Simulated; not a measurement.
## TlF, one cell by several methods

```
Tl F
1.0
     3.68893    0.00000    0.00000
     0.00000    3.68893    0.00000
     0.00000    0.00000    6.22358
Tl F
2 2
Direct
  0.00000 0.50000 0.74417
  0.50000 0.00000 0.25583
  0.50000 0.00000 0.86423
  0.00000 0.50000 0.13577
```

Atoms are numbered in the order listed.

Structure from Materials Project entry mp-557835 (possibly hypothetical), not relaxed further.

No spin–orbit coupling, which matters for the heavy atoms here.

Levels of theory: DFT, r2SCAN, PAW with the program's default frozen-core files, scalar-relativistic; DFT, r2SCAN, all-electron PAW with datasets made for the crystal, scalar-relativistic; DFT, r2SCAN, all-electron LAPW, scalar-relativistic.

For PAW: a Γ-centred 8×8×5 k mesh, Fermi–Dirac smearing of 0.02 eV, cutoff 500 eV, no spin polarisation; the PAW files were made with PBE, and the program remakes their frozen cores for this functional. The crystal-made all-electron datasets (AE datasets) take a cutoff of 280 eV at this cell. LAPW targets a basis error of 0.5 meV/atom. The runs share mesh, smearing and spin set-up. Plane-wave (PAW) pressures include the program's estimate of the Pulay term.

Stress and pressure are positive in compression.

Spin–orbit coupling is left out, which moves gradients at and beside heavy atoms by some per cent and at worst by a factor of two.

Levels count from the top of the valence band.

```csv
quantity,PAW,AE datasets,LAPW
pressure (GPa),0.10,0.10,0.09
stress xx (GPa),0.16,0.16,0.15
stress zz (GPa),-0.01,-0.02,-0.02
"force on Tl1, z (eV/Å)",0.054,0.055,0.056
"force on F3, z (eV/Å)",0.024,0.025,0.025
band gap (eV),3.247,3.248,3.249
highest filled level at Z (eV),-1.122,-1.122,-1.122
lowest empty level at Z (eV),5.165,5.168,5.168
highest filled level at A (eV),-0.430,-0.430,-0.430
lowest empty level at A (eV),4.449,4.451,4.451
highest filled level at X (eV),-0.406,-0.406,-0.406
lowest empty level at X (eV),4.391,4.393,4.393
field gradient Vzz at Tl1 (10²¹ V/m²),-14.24,-15.31,–
field gradient Vzz at F3 (10²¹ V/m²),0.77,0.77,–
```

PAW's pressure differs from the LAPW value by about 0.01 GPa or less.

Run times: 3 timed runs behind this (inputs of 4 atoms) needed 45 s to 2.3 min of wall time each, on one thread (processor not recorded). The program was a development build.
